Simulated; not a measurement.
## Pb: the effect of target pressure

Pb:

```
Pb
1.0
     3.52437    0.00000    0.00000
    -1.76218    3.05219    0.00000
     0.00000    0.00000   11.49524
Pb
4
Direct
  0.66667 0.33333 0.75000
  0.00000 0.00000 0.50000
  0.33333 0.66667 0.25000
  0.00000 0.00000 0.00000
```

This isn't the form of Pb at room conditions, which is fcc.

Alike in all runs:

- Program: an electronic-structure code
- Task: relaxation of cell and atoms
- Functional: PBEsol
- Potentials or basis: built-in PAW
- Cutoff: 420 eV (not typed: the program's choice for these potentials)
- k mesh: 9 × 9 × 3
- Occupations: fermi-dirac, width 0.05 eV
- Spin: no spin polarisation

Each run relaxes the cell or the atoms first.

Question: One run gave: relaxed volume 23.66 Å³/atom. Which target pressure did it use?
A. 0 GPa
B. 20 GPa
C. 10 GPa
D. 2 GPa
E. 5 GPa

Answer: B.

```csv
target pressure,relaxed volume (Å³/atom)
0 GPa,29.89
2 GPa,28.78
5 GPa,27.48
10 GPa,25.85
20 GPa,23.66
30 GPa,22.16
```

Caveats: the plane-wave basis is chosen anew once the cell has moved, so the energies of steps on either side of that aren't comparable; the PAW data sets come from PBE, with cores solved anew for the run's functional, which leaves a small shift of forces and pressure; the volume moved by over 15 % (some runs).

Run times: 6 timed runs behind this (PBEsol cell relaxation; inputs of 4 atoms) needed 5.3 to 10 s of wall time each (median 7.5 s), on 2 threads of Intel Xeon 6975P-C (Granite Rapids). Launch command: `dft run input.yaml --threads 2 --pin off --max-ram 5632MiB --backend cpu --events-out ev --progress --plain --runs-dir out`. The hosts were shared, so the times are rough. The program was a development build.
